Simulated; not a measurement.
# SiC with Sn replacing Si, one structure, two calculations

Cell: a supercell of SiC (wurtzite type, P6_3mc) built from a COD entry, with the ions relaxed around the defect (PBE).

```
CELL_PARAMETERS angstrom
6.15200 0.00000 0.00000
-4.61400 7.99168 0.00000
0.00000 0.00000 10.09600
ATOMIC_POSITIONS crystal
Sn 0.16752 0.22358 0.00449
Si 0.16670 0.22228 0.50328
Si 0.16624 0.55784 0.00163
Si 0.16556 0.55619 0.50208
Si 0.16957 0.88776 0.00163
Si 0.16632 0.88775 0.50211
Si 0.66441 0.21934 0.00106
Si 0.66728 0.22301 0.50285
Si 0.67324 0.56092 0.00144
Si 0.66923 0.55673 0.50227
Si 0.65943 0.88476 0.00136
Si 0.66479 0.88711 0.50234
Si 0.33503 0.10980 0.25743
Si 0.33564 0.10952 0.74890
Si 0.33561 0.44727 0.25739
Si 0.33670 0.44870 0.74877
Si 0.33302 0.77756 0.25172
Si 0.33160 0.77673 0.75208
Si 0.82944 0.10955 0.25729
Si 0.82819 0.10899 0.74898
Si 0.83309 0.44423 0.25142
Si 0.83330 0.44433 0.75220
Si 0.83365 0.77806 0.25161
Si 0.83455 0.77826 0.75211
C 0.16681 0.22248 0.21159
C 0.16676 0.22249 0.69202
C 0.16686 0.55491 0.18980
C 0.16478 0.55595 0.68865
C 0.16733 0.88970 0.18987
C 0.16599 0.88758 0.68864
C 0.66596 0.22129 0.18997
C 0.66796 0.22381 0.68830
C 0.66603 0.55543 0.18967
C 0.66990 0.55672 0.68907
C 0.66687 0.88931 0.18970
C 0.66455 0.88655 0.68913
C 0.33447 0.11024 0.44358
C 0.34637 0.10068 0.93291
C 0.33512 0.44654 0.44376
C 0.35187 0.46801 0.93301
C 0.33275 0.77738 0.43910
C 0.32830 0.77495 0.93971
C 0.83057 0.10981 0.44361
C 0.80320 0.09901 0.93311
C 0.83307 0.44426 0.43890
C 0.83187 0.44288 0.94036
C 0.83387 0.77816 0.43917
C 0.83858 0.78156 0.93997
```

Sites (sets of like atoms) are named by element and the number of their first atom in this list.

First run. Level of theory: DFT, PBE, plane waves and PAW, scalar-relativistic, 420 eV cutoff, Γ-centred 4×3×2 k-points, Fermi–Dirac smearing 0.01 eV.

| site | atom | V_zz (10²¹ V/m²) | η |
| --- | --- | --- | --- |
| Sn | 1 | 2.23 | 0.23 |
| Si2 | 2 | 0.54 | 0.02 |
| Si7 | 7 | 1.49 | 0.42 |
| Si9 | 9 | 0.87 | 0.36 |
| Si13 | 13 | -0.62 | 0.77 |
| Si14 | 14 | 0.35 | 0.92 |
| Si16 | 16 | -0.48 | 0.87 |
| Si19 | 19 | -0.62 | 0.71 |
| Si20 | 20 | 0.39 | 0.83 |
| Si21 | 21 | 0.20 | 0.23 |
| C38 | 38 | 0.79 | 0.67 |
| C40 | 40 | 0.76 | 0.32 |
| C42 | 42 | -0.71 | 0.82 |
| C44 | 44 | 0.78 | 0.65 |

Second run. The same atoms and settings, except that the functional is r2SCAN and the cutoff is 500 eV.

Task: What does the second run give?

Result: 

```csv
site,atom,V_zz,η,change of V_zz
Sn,1,2.23,0.18,0.00
Si2,2,0.59,0.03,+0.05
Si7,7,1.49,0.45,0.00
Si9,9,0.89,0.35,+0.02
Si13,13,-0.63,0.68,-0.01
Si14,14,0.36,0.98,+0.01
Si16,16,-0.49,0.84,-0.01
Si19,19,-0.64,0.62,-0.02
Si20,20,0.40,0.89,+0.01
Si21,21,0.24,0.16,+0.04
C38,38,0.78,0.68,-0.01
C40,40,0.74,0.32,-0.02
C42,42,-0.72,0.81,-0.01
C44,44,0.77,0.67,-0.01
```

The largest change of V_zz along a kept axis is on Si2, from 0.54 to 0.59. In per cent, |V_zz| changes by 0 on Sn, 0 to +9 on Si, -2 to +2 on C (all sites that start above 0.5). On Si6 (not in the table) the largest principal value lies along another axis in the second run, so the two V_zz can't be compared directly. The table leaves out 34 of the 48 sites, with |V_zz| up to 1.13; their tensors move by 0.04 at most along any direction. The statements above cover all sites. Isomer shifts (Sn against SnO₂, from the density at the nucleus and a line fitted to measured compounds for each functional; the lines scatter by about 0.1 mm/s, so smaller changes between functionals mean little): Sn 1.12 → 1.21 mm/s.

The defect repeats with the cell of 48 atoms, so it feels its images: sites between two images don't show the values beside a lone defect, and zeros or small values of η there can come from the images' arrangement. C and Si carry a gradient in the pure host already, so the values there aren't the defect's effect alone. Without spin–orbit coupling (the program notes it for Sn) the gradients can shift by some per cent, and by up to a factor of two, as the program warns.
For the first run: The cell keeps the host's lattice, where the PBE pressure is 8 GPa.
For the second run: With these PAW files V_zz is typically within 2 to 3 % of all-electron values, but misses above 10 % occur on Sn.

Of two timed runs behind this (inputs of 48 atoms), the shorter took 5.8 min of wall time and the longer 7.7 min, on one thread of Arm Neoverse V2. Launch command: `dft run input.yaml --threads 1 --pin off --max-ram 3072MiB --backend cpu --events-out ev --progress --plain --runs-dir out`. The machines were shared with other jobs. The program was a development build.
